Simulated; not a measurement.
# InP: S on a P site

Method: DFT PBE, scalar-relativistic, plane waves, PAW. Run with 420 eV cutoff, 2×2×2 k-mesh, shifted by half a step, Gaussian smearing of 0.02 eV, collinear spin in charge 0 alone.

Host crystal, relaxed:

```
In P
1.0
     0.00000    2.97989    2.97989
     2.97989    0.00000    2.97989
     2.97989    2.97989    0.00000
In P
1 1
Direct
  0.00000 0.00000 0.00000
  0.25000 0.25000 0.25000
```

Supercell of 32 atoms, rows in host cell vectors: 1 1 -3; -3 1 1; 1 1 1. Atoms relax at the host's cell, keeping the symmetry that the supercell leaves at the site. The cell is small, so energies carry finite-size errors of tenths of an eV. The host's Kohn–Sham gap is 0.44 eV.

Starting moments were lost in some runs.

Defect: S on a P site at (0.250, 0.250, 0.250) of the host cell, charge 0.

**Question.** Give the relaxed supercell.

**Answer.**
```xyz
32
Lattice="-5.9598 -5.9598 5.9598 5.9598 -5.9598 -5.9598 5.9598 5.9598 5.9598" Properties=species:S:1:pos:R:3 pbc="T T T"
In    2.9357   -2.9357    0.0442
In    5.9593    0.0115   -0.0005
In   -0.0005   -2.9914    2.9803
In    2.9914    0.0005    2.9803
In    5.9483    2.9794    2.9803
In    2.9803   -2.9803    5.9483
In   -0.0115   -5.9593   -0.0005
In    0.0442   -8.8954    2.9357
In   -2.9794   -2.9914    5.9593
In    0.0442   -0.0442    6.0040
In    2.9914    2.9794    5.9593
In   -0.0005    0.0005   -0.0115
In   -2.9794   -5.9483    2.9803
In    2.9803   -5.9593    2.9914
In    5.9593   -2.9803    2.9914
In    2.9357   -6.0040   -3.0241
S     4.4698   -4.4698   -1.4899
P     7.4506   -1.4891   -1.4724
P     1.4891   -4.4874    1.4908
P     4.4874   -1.4891    1.4908
P     7.4489    1.5075    1.4891
P     4.4698   -4.4698    4.4698
P     1.4891   -7.4506   -1.4724
P     1.4908    1.4724    1.4891
P    -1.4899   -4.4698    4.4698
P     1.4908   -1.4908    4.4523
P     4.4698    1.4899    4.4698
P     1.4891   -1.4891   -1.5075
P    -1.5075   -7.4489    1.4891
P    -1.5075   -1.4908    7.4506
P     1.4908    1.5075    7.4506
P    -1.4724   -1.4908    1.4891
```
Around the defect: 4 In at 2.66 Å. The run ended with a moment of 0.00 μB, which may not be the ground spin state.

Wall times with 32 atoms in the input, where recorded: PBE single point, 11 s on 4 threads of Arm Neoverse V2; PBE relaxation (3 runs), 14 to 64 s each on 4 threads of Intel Xeon 6975P-C (Granite Rapids). Launch command: `dft run input.yaml --threads 4 --pin off --max-ram 6144MiB --backend cpu --events-out ev --progress --plain --runs-dir out`. The times give a sense of scale, and aren't a controlled comparison. The machines were shared, and the program was a development build.
